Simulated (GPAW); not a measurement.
A run of GPAW 26.7.0 is set up as follows.

Contents of run.py:

```python
from ase import Atoms
from ase.eos import EquationOfState
from ase.io import Trajectory
from ase.units import GPa
from gpaw import GPAW, PW

atoms = Atoms(['Si', 'Si', 'Si', 'O', 'O', 'O', 'O', 'O', 'O'],
              cell=[[4.9149661767, 0.0, 0.0],
                    [-2.4574830884, 4.2564855678, 0.0],
                    [0.0, 0.0, 5.43130114]],
              scaled_positions=[[0.46891141, 0.0, 0.3333333333],
                                [0.0, 0.46891141, 0.6666666667],
                                [0.53108859, 0.53108859, 0.0],
                                [0.85582882, 0.58660571, 0.8817756867],
                                [0.73077689, 0.14417118, 0.5484423533],
                                [0.41339429, 0.26922311, 0.21510902],
                                [0.14417118, 0.73077689, 0.4515576467],
                                [0.58660571, 0.85582882, 0.1182243133],
                                [0.26922311, 0.41339429, 0.78489098]],
              pbc=True)

traj = Trajectory('eos.traj', 'w')
volumes, energies = [], []
for x in [0.94, 0.96, 0.98, 1.0, 1.02, 1.04, 1.06]:
    a = atoms.copy()
    a.set_cell(atoms.cell * x**(1 / 3), scale_atoms=True)
    calc = GPAW(mode=PW(800),
                xc='LDA',
                kpts={'size': (4, 4, 4), 'gamma': True},
                occupations={'name': 'fermi-dirac', 'width': 0.05},
                nbands=43,
                convergence={'density': 1e-05, 'energy': 1e-05},
                maxiter=150,
                txt=f'eos-{x:.2f}.txt')
    a.calc = calc
    energies.append(a.get_potential_energy(force_consistent=True))
    volumes.append(a.get_volume())
    p = -a.get_stress()[:3].mean() / GPa
    calc.write(f'eos-{x:.2f}.gpw')
    traj.write(a)
    print(f'{x:.2f} {volumes[-1]:10.4f} A^3 {energies[-1]:14.6f} eV {p:9.3f} GPa', flush=True)

v0, e0, B = EquationOfState(volumes, energies, eos='birchmurnaghan').fit()
print(f'V0 = {v0:.4f} A^3, E0 = {e0:.6f} eV, B0 = {B / GPa:.2f} GPa')
```

Potentials or basis: the program's PAW data sets (release 1.2.1) made for this functional, pw.

Run with:

```bash
$ OMP_NUM_THREADS=1 python run.py
```

**Question.** What does it give for the equilibrium volume?

**Answer.** 12.75 Å³/atom.

**Question.** Predict the bulk modulus at fixed shape and positions.

**Answer.** 199 GPa.

**Question.** Predict the pressure derivative of the bulk modulus.

**Answer.** 4.1.

Energy against volume, from the lowest point:
```
volume (Å³/atom)  energy (meV/atom)
          11.868              41.90
          12.120              20.18
          12.373               6.48
          12.625               0.00
          12.878               0.09
          13.130               6.07
          13.383              17.39
```

Caveat: the k mesh is coarse (spacing up to 0.37 Å⁻¹), so the values aren't converged; the cell was scaled at fixed shape and fractional positions, which overstates the stiffness of a crystal with free parameters, most of all of layers and chains.

The LDA equation of state behind this (9 atoms in its input) took 12 min on one thread of Arm Neoverse V2. The host was shared with other jobs, which can slow a run.
